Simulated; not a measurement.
# Straining Sn2Pt

The calculation used an electronic-structure code, DFT PBEsol, scalar-relativistic, plane waves, PAW. Settings: 420 eV cutoff, 8×8×6 k-mesh, Gaussian smearing of 0.10 eV, no spin polarisation.

The relaxed crystal:

```xyz
6
Lattice="3.2276 3.2276 0.0000 -3.2276 3.2276 0.0000 0.0000 0.0000 6.4552" Properties=species:S:1:pos:R:3 pbc="T T T"
Sn   -1.6138    1.6138    4.8414
Sn    1.6138    1.6138    4.8414
Sn    1.6138    1.6138    1.6138
Sn   -1.6138    1.6138    1.6138
Pt    0.0000    0.0000    0.0000
Pt    0.0000    3.2276    3.2276
```

Deformation: biaxial strain in the a-b plane, with the length and tilt of c and the atoms relaxed, all within the symmetry that the strain leaves. Energies are extrapolated to zero smearing. On this cell's mesh the reference holds a stress of up to 0.35 GPa.

Spin–orbit coupling is left out, which can shift energies with elements as heavy as these.

| strain (%) | ΔE (meV/atom) | a (Å) | b (Å) | c (Å) |
| --- | --- | --- | --- | --- |
| -4.5 | 44.8 | 4.359 | 4.359 | 6.785 |
| -3.0 | 18.5 | 4.428 | 4.428 | 6.669 |
| -1.5 | 3.4 | 4.496 | 4.496 | 6.565 |
| +0.0 | 0.0 | 4.564 | 4.564 | 6.455 |
| +1.5 | 6.7 | 4.633 | 4.633 | 6.368 |
| +3.0 | 21.9 | 4.701 | 4.701 | 6.270 |
| +4.5 | 42.9 | 4.770 | 4.770 | 6.168 |

What stiffness (1/V) d²E/dε² at zero strain does a cubic fit over all points give?

A cubic fit gives (1/V) d²E/dε² = 309 GPa at zero strain (twice the biaxial modulus).

How does the free axis c answer a small strain?

Between the innermost points its strain is -1.02 times the applied one.

Wall-clock times with 6 atoms in the input, where recorded: PBEsol single point, 36 s; PBEsol cell relaxation (6 runs), 2.1 to 3 min each. They ran on one thread of Arm Neoverse V1. Launch command: `dft run input.yaml --threads 1 --pin off --max-ram 2560MiB --backend cpu --events-out ev --progress --plain --runs-dir out`. This isn't a like-for-like benchmark. The hosts were shared with other jobs. The program was a development build.
